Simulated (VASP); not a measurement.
CsMg3:

```xyz
4
Lattice="3.7526 0.0000 0.0000 0.0000 4.9008 0.0000 0.0000 0.0000 8.4345" Properties=species:S:1:pos:R:3 pbc="T T T"
Cs    1.8763    0.0000    1.1605
Mg    1.8763    2.4504    6.3178
Mg    0.0000    2.4504    3.7886
Mg    0.0000    0.0000    5.6021
```

The cell comes from a database or a generator and needn't be the stable form of this composition.

```yaml
Program: VASP 6.6.1
Task: relaxation of cell and atoms
Functional: LDA
Potentials_or_basis: VASP PAW LDA potentials, release 64 (Cs_sv, Mg)
Cutoff: 600 eV
k_mesh: 5 × 5 × 3
Occupations: fermi-dirac, width 0.05 eV
Spin: no spin polarisation
```

At the start: pressure -1.5 GPa; volume 38.78 Å³/atom.

Task: Where does the relaxation end?

Result: Over 15 steps the energy falls by 36.6 meV/atom and the volume is 33.51 Å³/atom (-13.6 %); space group Pmm2 (No. 25, to 0.05 Å).

The path:
```tsv
step	energy change (eV)	largest force (eV/Å)	pressure (GPa)	volume (Å³)
1	0.0000	0.0974	-1.46	155.12
2	-0.0729	0.0691	-0.90	147.30
3	-0.1121	0.1562	-0.04	138.77
4	-0.1133	0.1830	0.19	136.93
5	-0.1224	0.1440	0.10	136.87
6	-0.1265	0.1133	0.00	136.75
7	-0.1326	0.0727	-0.08	136.69
8	-0.1409	0.0814	-0.26	136.43
9	-0.1435	0.0697	0.08	133.58
10	-0.1436	0.0700	0.03	134.05
11	-0.1448	0.0596	0.03	133.94
12	-0.1451	0.0500	0.04	133.84
13	-0.1460	0.0253	0.00	134.18
14	-0.1462	0.0058	-0.04	134.47
15	-0.1463	0.0087	0.02	134.06
```

Final structure:
```xyz
4
Lattice="3.4952 0.0000 0.0000 0.0000 5.0131 0.0000 0.0000 0.0000 7.6510" Properties=species:S:1:pos:R:3 pbc="T T T"
Cs    1.7476    0.0000    1.0580
Mg    1.7476    2.5065    5.8145
Mg    0.0000    2.5065    3.3853
Mg    0.0000    0.0000    5.0442
```

Cost: the LDA cell relaxation behind this (4 atoms in its input) took 3.5 min (wall time) on one MPI rank of Intel Xeon Platinum 8488C (Sapphire Rapids). Command: `mpirun -np 1 vasp_std > vasp.out`. The host was shared with other jobs.
